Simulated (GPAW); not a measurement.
Crystal: Li3ClO.

```
CELL_PARAMETERS angstrom
3.90834 0.00000 0.00000
0.00000 3.90834 0.00000
0.00000 0.00000 3.90834
ATOMIC_POSITIONS crystal
Cl 0.00000 0.00000 0.00000
O 0.50000 0.50000 0.50000
Li 0.50000 0.50000 0.00000
Li 0.50000 0.00000 0.50000
Li 0.00000 0.50000 0.50000
```

The cell comes from a database or a generator and needn't be the stable form of this composition.

Base run:

- Program: GPAW 26.7.0
- Functional: PBE
- Potentials or basis: GPAW PAW data sets (gpaw-data 1.2.1)
- Cutoff: 800 eV
- Basis: pw
- k mesh: 7 × 7 × 7
- Occupations: fermi-dirac, width 0.05 eV
- Spin: no spin polarisation

Its results: band gap on the k mesh 4.76 eV, indirect (least direct gap 4.99 eV); pressure 0.3 GPa.

Problem. The run is repeated on the same cell with these changes: functional from PBE to r2SCAN. What comes out?

Solution. Band gap on the k mesh 5.49 eV, indirect (least direct gap 5.69 eV); pressure -1.3 GPa.

r2SCAN gives the wider gap, since meta-GGAs in the generalised Kohn-Sham scheme recover part of the derivative discontinuity.

Caveats: an odd mesh through Γ misses points on the zone boundary, where band edges often lie (some runs); the PAW data sets were made with another functional, which shifts forces and pressure a little (some runs).

Wall-clock times with 5 atoms in the input: PBE single point, 22 s; r2SCAN band structure, 2.8 min. They ran on one thread of Arm Neoverse V2. This isn't a like-for-like benchmark. The hosts were shared with other jobs.
